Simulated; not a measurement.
Input, command and steps of a relaxation.

```yaml
crystal:
  lattice:
    - [3.9397026817, 0.0, 0.0]
    - [0.0, 3.9397026817, 0.0]
    - [0.0, 0.0, 3.8161041662]
  atoms:
    - { symbol: Ca, position: [0.0, 0.0, 0.0] }
    - { symbol: In, position: [0.5, 0.5, 0.5] }
basis:
  ecutwfc: 420
kpoints:
  mp_grid: { grid: [12, 12, 12] }
hamiltonian:
  xc: pbe
scf:
  occupations: { method: gaussian, width: 0.1 }
output:
  forces: true
  stress: true
  eigenvalues: true
relax:
  adjacent_minimum: "off"
  f_tol: 0.008
  max_steps: 40
  cell: { stress_tol: 0.015, fix: [a, b, gamma] }
```

```bash
dft run input.yaml --threads 1 --pin off --max-ram 1331MiB --backend cpu --events-out ev --progress --plain --runs-dir out
```

The calculation used DFT PBE, scalar-relativistic, plane waves, PAW.

Of 4 frames 3 are shown, positions in Å and forces in eV/Å; the SCF threshold varies from step to step. Steps run on the plane waves of an earlier cell, with a Pulay correction in the pressure. The basis is chosen afresh for the last frame, the zero of the energies, and at times for earlier ones too; energy and pressure step there, also at an unchanged geometry.

```xyz
2
Lattice="3.9397 0.0000 0.0000 0.0000 3.9397 0.0000 0.0000 0.0000 3.8161" Properties=species:S:1:pos:R:3:forces:R:3 pbc="T T T" step=1 free_energy_over_end_meV_per_atom=0.52 pressure_GPa=-0.88
Ca    0.0000    0.0000    0.0000    0.0000    0.0000    0.0000
In    1.9699    1.9699    1.9081    0.0000    0.0000    0.0000
2
Lattice="3.9397 0.0000 0.0000 0.0000 3.9397 0.0000 0.0000 0.0000 3.7951" Properties=species:S:1:pos:R:3:forces:R:3 pbc="T T T" step=2 free_energy_over_end_meV_per_atom=0.11 pressure_GPa=-0.70
Ca    0.0000    0.0000    0.0000    0.0000    0.0000    0.0000
In    1.9699    1.9699    1.8976    0.0000    0.0000    0.0000
2
Lattice="3.9397 0.0000 0.0000 0.0000 3.9397 0.0000 0.0000 0.0000 3.7739" Properties=species:S:1:pos:R:3:forces:R:3 pbc="T T T" step=4 free_energy_over_end_meV_per_atom=0.00 pressure_GPa=-0.52
Ca    0.0000    0.0000    0.0000    0.0000    0.0000    0.0000
In    1.9699    1.9699    1.8869    0.0000    0.0000    0.0000
```

Cost: the PBE cell relaxation behind this (2 atoms in its input) took 52 s on one thread (processor not recorded). The program was a development build.
